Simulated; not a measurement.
**Ga2AsP (R3m), ideal shear of a crystal plane**

The calculation used DFT PBEsol, scalar-relativistic, plane waves, PAW. Cutoff 420 eV, Γ-centred 4×7×3 k-points, Gaussian smearing of 0.05 eV. No spin polarisation. Energies are free energies at this smearing, counted from the undisturbed cell; pressure is positive in compression.

Reference structure (relaxed at this level; it needn't be the usual structure):

```
Ga P As
1.0
     0.00000    2.26446   -6.40863
    -3.92216    0.00000    0.00000
     1.96108   10.19007    0.00000
Ga P As
6 3 3
Direct
  0.00749 0.33250 0.45745
  0.00749 0.99917 0.79079
  0.00749 0.66583 0.12412
  0.49226 0.16753 0.12750
  0.49226 0.83419 0.46084
  0.49226 0.50086 0.79417
  0.12467 0.20837 0.20919
  0.12467 0.87504 0.54252
  0.12467 0.54170 0.87586
  0.62558 0.04160 0.87565
  0.62558 0.70827 0.20899
  0.62558 0.37494 0.54232
```

The cut lies on the cell's a–b face, a (1 0 -2) plane (indices in the standard cell, whose axes needn't be the Cartesian ones shown) of area 26.66 Å², between layers 2.39 Å apart. Vector c is tilted by f times 1·a + 0·b (length 6.797 Å) with the atoms' Cartesian places fixed: one unrelaxed fault a cell. The traction is dγ/du, the slope of γ against the slip u in Å.

```csv
f,γ (mJ/m²),traction (GPa)
0.0000,0,0.0
0.1000,251,7.7
0.2000,999,12.9
0.3000,1691,4.6
0.4000,1593,-5.3
0.5000,1269,-2.9
0.6000,1230,1.2
0.7000,1248,-2.1
0.8000,833,-9.3
0.9000,228,-6.7
```

Task: Read off the first barrier and the stress needed to climb it, and compare with Frenkel's sinusoid.

Result: The traction changes sign between f = 0.300 and 0.400, so by linear interpolation the first maximum lies at f = 0.347, a slip of 2.36 Å, with γ ≈ 1730 mJ/m², which stands in for the unstable fault energy γ_us, and the steepest sampled slope before it is 12.9 GPa. A sinusoid γ = γ_us sin²(πu/λ) with its maximum there has λ = 4.71 Å and a largest slope πγ_us/λ = 11.5 GPa (1 mJ/m² per Å = 0.01 GPa).

Task: Is there a metastable fault on this line?

Result: The samples dip to a local minimum of 1230 mJ/m² at f = 0.600. If it survives relaxation and slip across the line, it is a planar fault that lets a dislocation split into partials, more widely the lower its energy (an antiphase boundary, where the slip puts unlike atoms in each other's places).

The cut is rigid; relaxing the faces lowers these energies and usually the stresses.

The gap closes along the scan, which can put kinks into the curve.

Cost: 10 runs of about 8.3 core-minutes in all, on Intel Xeon 6975P-C (Granite Rapids) (shared hosts).